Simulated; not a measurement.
# SiC with boron replacing Si: field gradients at two levels of theory

Cell: a supercell of SiC (wurtzite type, P6_3mc) built from a COD entry, with the ions relaxed around the defect (PBE).

Space group P3m1 (No. 156); a = 6.1520, c = 10.0960 Å, γ = 120.00°.

| site | Wyckoff | site symmetry | x | y | z |
| --- | --- | --- | --- | --- | --- |
| B | 1a | 3m. | 0.0000 | 0.0000 | 0.0036 |
| Si2 | 1a | 3m. | 0.0000 | 0.0000 | 0.5023 |
| Si3 | 3d | .m. | 0.0009 | 0.5005 | 0.0012 |
| Si4 | 3d | .m. | 0.0011 | 0.5006 | 0.5024 |
| Si9 | 3d | .m. | 0.1643 | 0.8357 | 0.2477 |
| Si10 | 3d | .m. | 0.1649 | 0.8351 | 0.7575 |
| Si15 | 1c | 3m. | 0.6667 | 0.3333 | 0.2514 |
| Si16 | 1c | 3m. | 0.6667 | 0.3333 | 0.7532 |
| C17 | 1a | 3m. | 0.0000 | 0.0000 | 0.1785 |
| C18 | 1a | 3m. | 0.0000 | 0.0000 | 0.6895 |
| C19 | 3d | .m. | 0.9995 | 0.4997 | 0.1901 |
| C20 | 3d | .m. | 0.0014 | 0.5007 | 0.6912 |
| C25 | 3d | .m. | 0.1662 | 0.8338 | 0.4384 |
| C26 | 3d | .m. | 0.1575 | 0.8425 | 0.9451 |
| C31 | 1c | 3m. | 0.6667 | 0.3333 | 0.4406 |
| C32 | 1c | 3m. | 0.6667 | 0.3333 | 0.9401 |

One atom of each set is listed.

First run. Method: Kohn–Sham DFT, PBE, plane waves and PAW, scalar-relativistic, 420 eV cutoff, Γ-centred 4×4×2 k-points, Fermi–Dirac smearing 0.01 eV, cell charge -1.

```csv
site,V_zz (10²¹ V/m²),η
B,-0.030,0.00
Si2,-0.061,0.00
Si3,-1.18,0.85
Si4,0.22,0.59
Si9,1.60,0.63
Si10,-1.33,0.47
Si15,0.92,0.00
Si16,-0.18,0.00
C17,0.24,0.00
C18,0.21,0.00
C19,0.13,0.08
C20,0.35,0.07
C25,0.26,0.23
C26,-0.27,0.20
```

Second run. The same atoms and settings, except that the functional is r2SCAN and the cutoff is 500 eV.

(1) Given the first result, estimate the second.

## Answers

(1) 

```tsv
site	V_zz	η	change of V_zz
B	-0.031	0.00	0.00
Si2	-0.034	0.00	+0.03
Si3	-1.20	0.87	-0.02
Si4	0.25	0.55	+0.03
Si9	1.65	0.62	+0.05
Si10	-1.33	0.46	0.00
Si15	0.96	0.00	+0.04
Si16	-0.16	0.00	+0.02
C17	0.26	0.00	+0.02
C18	0.22	0.00	+0.01
C19	0.13	0.02	0.00
C20	0.35	0.07	0.00
C25	0.26	0.23	0.00
C26	-0.28	0.29	-0.01
```

The largest change of V_zz is on Si9, from 1.60 to 1.65. In per cent, |V_zz| changes by 0 to +4 on Si (all sites that start above 0.5). The table leaves out 2 of the 16 sites, with |V_zz| up to 0.37; their tensors move by 0.01 at most along any direction. The statements above cover all sites.

The defect repeats with the cell of 32 atoms, so it feels its images: sites between two images don't show the values beside a lone defect, and zeros or small values of η there can come from the images' arrangement. C and Si carry a gradient in the pure host already, so the values there aren't the defect's effect alone. The relaxation keeps the site symmetry 3m of the start, so the impurity can move only along its axis; a start off the site could end lower. A uniform background compensates the cell's charge.
For the second run: The cell keeps the host's lattice, where the r2SCAN pressure is -7 GPa (in a charged cell this depends on the convention for the mean potential).

Time and hardware: of two timed runs behind this (inputs of 32 atoms), the shorter needed 26 s of wall time and the longer 35 s, on one thread of AMD EPYC 9R45 (Zen 5). Launch command: `dft run input.yaml --threads 1 --pin off --max-ram 3072MiB --backend cpu --events-out ev --progress --plain --runs-dir out`. The machines were shared, so the times are rough. The program was a development build.
